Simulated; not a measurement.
Input and command of a calculation (plane waves; scalar-relativistic PAW potentials unless the input names others):

```yaml
crystal:
  lattice:
    - [1.8748655659, 1.0824541391, 6.2633134735]
    - [-1.8748655659, 1.0824541391, 6.2633134735]
    - [0.0, -2.1649082783, 6.2633134735]
  atoms:
    - { symbol: Li, position: [0.0, 0.0, 0.0] }
    - { symbol: Sc, position: [0.5, 0.5, 0.5] }
    - { symbol: S, position: [0.7554486053, 0.7554486053, 0.7554486053] }
    - { symbol: S, position: [0.2445513947, 0.2445513947, 0.2445513947] }
kpoints:
  mp_grid: { grid: [9, 9, 9] }
hamiltonian:
  xc: rpbe
  hubbard: { sites: [{ species: Sc, l: d, u_eff: 5.0 }], double_counting: fll }
scf:
  occupations: { method: gaussian, width: 0.02 }
  mixing: { preconditioner: none }
output:
  forces: true
  eigenvalues: true
  stress: true
```

```bash
dft run input.yaml --threads 1 --pin off --max-ram 2560MiB --backend cpu --events-out ev --progress --plain --runs-dir out
```

Abridged log:
```
Basis set: ecut = 420 eV, 1485 PW (Γ), FFT grids on a1−a3, a2−a3, a3, exchange–correlation on 54×54×90 points (8 copies of the dense FFT grid, shifted against one another)
Bands: 17, of which v1, the nominal top of the filled ones, is band 13 counted from 1 (12 counted from 0)
Symmetry: 12 space group operations
k-points: 85 of 729
SCF iter   1: F=—  HF=-4160.592080 eV  |F-HF|=—  |Δ(HF+E_count)|=         —  Δρ=3.05e-2  dr2=9.02e-1  ethr=3.10e-3  ⟨swp⟩=5.6  Hψ=6410  notcnv=0
SCF iter   2: F=—  HF=-4160.597413 eV  |F-HF|=—  |Δ(HF+E_count)|=   5.33e-3  Δρ=1.72e-2  dr2=1.64e-1  ethr=3.10e-3  ⟨swp⟩=2.2  Hψ=2979  notcnv=0
SCF iter   3: F=—  HF=-4160.670322 eV  |F-HF|=—  |Δ(HF+E_count)|=   7.29e-2  Δρ=7.43e-3  dr2=6.63e-2  ethr=6.32e-4  ⟨swp⟩=4.0  Hψ=3158  notcnv=0
SCF iter   4: F=—  HF=-4160.703527 eV  |F-HF|=—  |Δ(HF+E_count)|=   3.32e-2  Δρ=4.84e-3  dr2=6.17e-2  ethr=2.55e-4  ⟨swp⟩=3.0  Hψ=2499  notcnv=0
SCF iter   5: F=—  HF=-4160.696934 eV  |F-HF|=—  |Δ(HF+E_count)|=   6.59e-3  Δρ=9.16e-4  dr2=4.65e-4  ethr=2.37e-4  ⟨swp⟩=2.6  Hψ=2574  notcnv=0
SCF iter   6: F=—  HF=-4160.697213 eV  |F-HF|=—  |Δ(HF+E_count)|=   2.79e-4  Δρ=2.31e-4  dr2=2.90e-5  ethr=1.79e-6  ⟨swp⟩=2.3  Hψ=2664  notcnv=0
SCF iter   7: F=—  HF=-4160.697208 eV  |F-HF|=—  |Δ(HF+E_count)|=   5.24e-6  Δρ=5.46e-5  dr2=1.27e-6  ethr=1.12e-7  ⟨swp⟩=2.0  Hψ=2569  notcnv=0
SCF iter   8: F=-4160.697209 eV  HF=-4160.697209 eV  |F-HF|=5.08e-8  |Δ(HF+E_count)|=   1.43e-6  Δρ=1.15e-5  dr2=9.34e-8  ethr=3.85e-10  ⟨swp⟩=4.0  Hψ=6834  notcnv=0
the search or the solves at the SCF's close seem to have found levels that the self-consistency loop had missed (the run counts 1). By its estimate they hold under 1e-12 electrons; where the run keeps them, the occupations were computed again with them
SCF 1 converged in 8 iterations: F = -4160.697209 eV  dr2 = 9.34e-8
SCF converged after 8 iterations
Free energy (F): -4160.697209 eV
Harris-Foulkes:  -4160.697209 eV  (|F-HF|=5.08e-8)
Internal energy: -4160.697209 eV  (E = F + TS)
E sigma→0 (E₀):  -4160.697209 eV
Fermi energy:    7.322467 eV
--- Forces (eV/Å), atoms counted from 1 ---
  atom   1  Li     0.00000000     0.00000000     0.00000000
  atom   2  Sc     0.00000000     0.00000000     0.00000000
  atom   3  S      0.00000000     0.00000000    -0.46046927
  atom   4  S      0.00000000     0.00000000     0.46046927
--- Stress (GPa, compression-positive) ---
        3.460875       0.000000       0.000000
        0.000000       3.460875       0.000000
        0.000000       0.000000       2.000661
  P = ⅓ Tr σ = 2.9741 GPa (29.741 kbar)
Occupation matrices written to <dir>
```

Apart from outputs, empty bands and the relaxation, which only the reference makes, the input differs from a reference run on usual settings in scf.mixing.preconditioner: not typed → "none"; hamiltonian.hubbard: not typed → {"sites": [{"species": "Sc", "l": "d", "u_eff": 5.0}], "double_counting": "fll"}; hamiltonian.xc: "pbe" → "rpbe"; basis.ecutwfc: 420 → not typed. The reference, at the same geometry, ended its own course with pressure -2.77 GPa, largest force 0.003 eV/Å, gap on the mesh 1.64 eV. This run converged in 8 SCF iterations with a total energy on another zero, pressure 2.97 GPa, largest force 0.460 eV/Å, gap on the mesh 2.89 eV.

It took 7.4 s on 1 thread of Intel(R) Xeon(R) 6975P-C (Granite Rapids), on a shared host, peak memory 0.58 GiB.